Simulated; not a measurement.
Two runs on LuP

Structure from Materials Project entry mp-10192 (possibly hypothetical), not relaxed further. The listed cell was then made from it by scaling, straining or moving an atom.

First run: DFT, LDA, all-electron PAW with datasets made for the crystal, scalar-relativistic.

Command: `dft run input.yaml --threads 1 --pin off --max-ram 2048MiB --backend cpu --events-out ev --progress --plain --runs-dir out` The run took about 21 s on 1 thread of a shared machine.

```yaml
crystal:
  lattice:
    - [0.0, 2.7213390406, 2.8447132079]
    - [2.7213390406, 0.0, 2.8447132079]
    - [2.7213390406, 2.7213390406, 0.0]
  atoms:
    - { symbol: Lu, position: [0.0, 0.0, 0.0] }
    - { symbol: P, position: [0.5, 0.5, 0.5] }
kpoints:
  mp_grid: { grid: [11, 11, 11] }
scf:
  occupations: { method: fermi_dirac, width: 0.03 }
hamiltonian:
  xc: lda
  pseudopotentials: { kind: all_electron, datasets: crystal }
output:
  forces: true
  stress: true
  eigenvalues: true
  efg: { contact_densities: true }
```

Result: converged; pressure -6.01 GPa; no gap on the k mesh; 9 SCF iterations.

No spin–orbit coupling, which matters for the heavy atoms here.

The input is then changed:

```diff
@@ -8,7 +8,8 @@
     - { symbol: P, position: [0.5, 0.5, 0.5] }
 kpoints:
-  mp_grid: { grid: [11, 11, 11] }
+  mp_grid: { grid: [7, 7, 7] }
 scf:
   occupations: { method: fermi_dirac, width: 0.03 }
+  n_extra_bands: 16
 hamiltonian:
   xc: lda
```

Problem. What does the second run give?

Solution. It converged; energy at zero smearing +0.2 meV/atom from the first run; pressure -5.94 GPa; no gap on the k mesh; 9 SCF iterations.

The results part of its log:

```
SCF 1 converged in 9 iterations: F = -405286.319999 eV  dr2 = 5.24e-10
  Residual-converged pass: ⟨swp⟩=2.0  Hψ=1687  notcnv=0  max |occ|·‖R‖ = 5.1e-6 eV (tolerance 5.3e-6 eV)  dr2=4.95e-10  dr2_onsite=3.16e-9  max |Δocc| = 2.4e-12
  greatest PAW one-centre occupation: 0.998 electrons in one spin orbital (limit 2), on the Lu atom at site 0 (counted from 0), in its partial waves of l = 0
SCF converged after 9 iterations
Free energy (F): -405286.319999 eV
Harris-Foulkes:  -405286.319999 eV  (|F-HF|=1.92e-9)
Internal energy: -405286.319485 eV  (E = F + TS)
E sigma→0 (E₀):  -405286.319742 eV
Entropy (-TS):   -0.000514 eV (-0.257 meV/atom)
Past the cutoff: the bands carry plane waves up to 1.75 times it, of which those up to 1.5 times it add -0.000559 eV an atom, each by itself; the spheres take 0.000255 eV an atom off the energy for waves past 1.75 times it
By the cutoff:   a pressure is off by up to 0.006 GPa (1.2 times the spheres' own share and the shells' term, over an atom's volume, and 0.004 GPa: a bound that held against runs at twice the plane waves)
Past the cutoffs: a stress includes 0.0024 GPa for waves and charges beyond them, in addition to the slope of what the spheres take
In the spheres:  the bands' charges fall short by 3.8e-6 e at most (sound up to 1e-3)
Fermi energy:    13.532801 eV
--- Per-component energies (eV) ---
  The terms above E_closure are by the made datasets' own strengths, without shells solved beside the bands.
--- Forces (eV/Å), atoms counted from 1 ---
  atom   1  Lu     0.00000000     0.00000000     0.00000000
  atom   2  P     -0.00000000    -0.00000000    -0.00000000
  max |Σ_I F_I| component: 4.19e-31 eV/Å
--- Stress (GPa, compression-positive) ---
       -3.736305       0.000000      -0.000000
        0.000000      -3.736305      -0.000000
       -0.000000      -0.000000     -10.338660
  P = ⅓ Tr σ = -5.9371 GPa (-59.371 kbar)
--- PAW observables at the nuclei: V_zz in 10²¹ V/m², potentials from the cell's mean, atoms counted from 1 ---
  atom   1  Lu V_zz =   +10.734020   η = 0.0000   by run symmetry: allowed
            electrostatic potential = -13862.930924 V   contact ρ = 6935326.282541 e/Å³
  atom   2  P  V_zz =    +1.551747   η = 0.0000   by run symmetry: allowed
            electrostatic potential = -1497.494041 V   contact ρ = 15891.376824 e/Å³
--- Band table (eV; the first three rows and the last of 40) ---
  k-point 0: bands = ["-42.0723", "-12.7363", "-12.7094", "-12.7094", "2.5574", "8.9975", "9.0033", "9.0033", "9.0499", "9.1035", "9.1068", "9.1068", "14.1448", "14.2676", "14.2676", "14.8452", "15.2536", "15.2536", "15.7333", "16.0890", "17.9275", "22.4064", "27.9696", "27.9696", "28.6362", "28.9563", "30.3024", "30.3024"]
  k-point 1: bands = ["-42.0713", "-12.7583", "-12.7284", "-12.7120", "2.8435", "8.9910", "9.0115", "9.0155", "9.0544", "9.0968", "9.0980", "9.1064", "12.5356", "13.1510", "13.2546", "15.4427", "15.6511", "15.6637", "17.0807", "17.4437", "19.1981", "23.2551", "25.7670", "26.8190", "26.9193", "29.1681", "29.6369", "30.9827"]
  k-point 2: bands = ["-42.0689", "-12.8335", "-12.7439", "-12.7178", "3.6006", "8.9561", "9.0432", "9.0471", "9.0649", "9.0799", "9.0830", "9.1073", "10.4632", "12.0874", "12.1613", "16.0944", "16.5198", "16.6203", "19.2316", "19.6813", "20.6926", "23.0746", "24.2798", "24.4785", "26.3334", "28.0896", "28.2854", "31.5518"]
  k-point 39: bands = ["-42.0658", "-12.8774", "-12.7834", "-12.7585", "4.0989", "9.0282", "9.0421", "9.0720", "9.0769", "9.0787", "9.0805", "9.0881", "10.4060", "11.5905", "12.6476", "14.0879", "17.5322", "17.9058", "18.9593", "19.1093", "20.5759", "23.7313", "25.8794", "26.0991", "27.3892", "28.0331", "28.5872", "31.0443"]
```
